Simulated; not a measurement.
Relaxation of MgB16P16

The calculation used an electronic-structure code, DFT PBE, scalar-relativistic, plane waves, PAW. Run with 420 eV cutoff, 2×2×2 k-mesh, shifted by half a step, Gaussian smearing of 0.02 eV, no spin polarisation.

What was changed: Mg interstitial, charge +2, atoms relaxed.

In a supercell of 33 atoms the defect feels its periodic images.

Spin polarisation was left out.

Command:

```bash
dft run input.yaml --threads 4 --pin off --max-ram 10240MiB --backend cpu --events-out ev --progress --plain --runs-dir out
```

Input:

```yaml
crystal:
  lattice:
    - [4.5481927936, 4.5481927936, -4.5481927936]
    - [-4.5481927936, -4.5481927936, -4.5481927936]
    - [-4.5481927936, 4.5481927936, 4.5481927936]
  atoms:
    - { symbol: B, position: [0.25, 0.5, 0.25] }
    - { symbol: B, position: [0.5, 0.25, 0.25] }
    - { symbol: B, position: [0.75, 0.0, 0.25] }
    - { symbol: B, position: [0.75, 0.5, 0.75] }
    - { symbol: B, position: [0.0, 0.5, 0.5] }
    - { symbol: B, position: [0.25, 0.25, 0.5] }
    - { symbol: B, position: [0.5, 0.0, 0.5] }
    - { symbol: B, position: [0.75, 0.75, 0.5] }
    - { symbol: B, position: [0.0, 0.75, 0.25] }
    - { symbol: B, position: [0.5, 0.5, 0.0] }
    - { symbol: B, position: [0.75, 0.25, 0.0] }
    - { symbol: B, position: [0.0, 0.25, 0.75] }
    - { symbol: B, position: [0.25, 1.0, 0.75] }
    - { symbol: B, position: [0.5, 0.75, 0.75] }
    - { symbol: B, position: [0.0, 0.0, 0.0] }
    - { symbol: B, position: [0.25, 0.75, 0.0] }
    - { symbol: P, position: [0.25, 0.5, 0.0] }
    - { symbol: P, position: [0.5, 0.25, 0.0] }
    - { symbol: P, position: [0.75, 0.0, 0.0] }
    - { symbol: P, position: [0.75, 0.5, 0.5] }
    - { symbol: P, position: [0.0, 0.5, 0.25] }
    - { symbol: P, position: [0.25, 0.25, 0.25] }
    - { symbol: P, position: [0.5, 0.0, 0.25] }
    - { symbol: P, position: [0.75, 0.75, 0.25] }
    - { symbol: P, position: [0.0, 0.75, 0.0] }
    - { symbol: P, position: [0.5, 0.5, 0.75] }
    - { symbol: P, position: [0.75, 0.25, 0.75] }
    - { symbol: P, position: [0.0, 0.25, 0.5] }
    - { symbol: P, position: [0.25, 0.0, 0.5] }
    - { symbol: P, position: [0.5, 0.75, 0.5] }
    - { symbol: P, position: [0.0, 0.0, 0.75] }
    - { symbol: P, position: [0.25, 0.75, 0.75] }
    - { symbol: Mg, position: [-0.0084728623, 0.2310348223, -0.0084980458] }
total_charge: 2
basis:
  ecutwfc: 420
  xc_grid: 2
kpoints:
  mp_grid: { grid: [2, 2, 2], shift: [0.5, 0.5, 0.5] }
hamiltonian:
  xc: pbe
scf:
  occupations: { method: gaussian, width: 0.02 }
output:
  forces: true
  stress: false
  eigenvalues: true
  write_density: true
  write_potential: true
  elf: true
  volumetric_format: npy
relax:
  adjacent_minimum: "off"
  f_tol: 0.02
  max_steps: 60
```

F is the free energy.

Steps:

| step | F − F(1) (eV) | largest force component (eV/Å) |
| --- | --- | --- |
| 1 | 0.0000 | 3.801 |
| 2 | -1.2965 | 1.619 |
| 3 | -1.7995 | 0.125 |
| 4 | -1.8052 | 0.005 |
| 5 | -1.8052 | 0.005 |

Relaxed structure:

```xyz
33
Lattice="4.5482 4.5482 -4.5482 -4.5482 -4.5482 -4.5482 -4.5482 4.5482 4.5482" Properties=species:S:1:pos:R:3 pbc="T T T"
B    -2.3393    0.0680   -2.3393
B     0.0138    2.3028   -2.2826
B     2.2655    4.5596   -2.2430
B    -2.2826    4.5200   -2.2827
B    -4.5740    0.0114    0.0138
B    -2.2826    2.3028    0.0138
B     0.0138    4.5200    0.0138
B    -2.2430    2.2632   -4.5344
B    -4.5740   -2.2850   -2.2826
B     0.0138    0.0114   -4.5740
B     2.2089    2.2066   -4.4779
B    -4.4779    2.2066    2.2089
B    -6.7912    0.0114   -2.2827
B    -4.5344    2.2632   -2.2430
B     0.0704    0.0681    0.0704
B    -2.2826   -2.2850   -4.5740
P    -1.1344   -1.1368   -3.5261
P     1.1055    1.1031   -3.3743
P     3.4138    3.4114   -3.2909
P    -1.1344    3.4114   -3.4085
P    -3.5261   -1.1368   -1.1344
P    -1.1344    1.2550   -1.1344
P     1.1397    3.4114   -1.1344
P    -1.1344    1.1373   -5.6826
P    -3.3743   -3.3766   -3.3743
P    -3.4085    3.4114   -1.1344
P    -1.1345    5.5679   -1.1345
P    -3.3743    1.1031    1.1054
P    -1.1344    3.4114    1.1397
P    -3.4427    1.1715   -3.4427
P    -3.2909    3.4114    3.4138
P    -5.6826    1.1373   -1.1344
Mg   -1.1344   -1.1367   -1.1344
```

The run converged. Time: 28 s on 4 threads of Arm Neoverse V2, with other jobs on the host, peak memory 1 GiB.